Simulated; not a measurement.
**How far is PAW off for LaZn?**

```yaml
crystal:
  lattice:
    - [3.75000, 0.00000, 0.00000]
    - [0.00000, 3.75000, 0.00000]
    - [0.00000, 0.00000, 3.75000]
  atoms:
    - { symbol: La, position: [0.50000, 0.50000, 0.50000] }
    - { symbol: Zn, position: [0.00000, 0.00000, 0.00000] }
```

Atom numbers follow the list: La1, Zn2.

The cell is COD entry 9008827, as deposited and not checked against the literature; nothing was relaxed.

No spin–orbit coupling, which matters for the heavy atoms here.

Levels of theory: DFT, LDA, PAW with the program's default frozen-core files, scalar-relativistic; DFT, LDA, all-electron LAPW, scalar-relativistic.

For PAW: a Γ-centred 11×11×11 k mesh, Fermi–Dirac smearing of 0.05 eV, cutoff 420 eV, no spin polarisation; the PAW files were made with PBE, and the program remakes their frozen cores for this functional. LAPW targets a basis error of 0.25 meV/atom. The runs share mesh, smearing and spin set-up. Plane-wave (PAW) pressures include the program's estimate of the Pulay term.

Stress and pressure are positive in compression.

Levels count from the Fermi level.

```tsv
quantity	PAW	LAPW
pressure (GPa)	-4.19	-4.17
highest filled level at M (eV)	-4.279	-4.281
lowest empty level at M (eV)	0.311	0.310
highest filled level at Γ (eV)	-0.411	-0.412
lowest empty level at Γ (eV)	1.581	1.602
```

PAW's pressure differs from the LAPW value by -0.02 GPa.

Of two timed runs behind this (inputs of 2 atoms), the shorter took 6.8 s of wall time and the longer 24 s, on one thread (processor not recorded). The program was a development build.
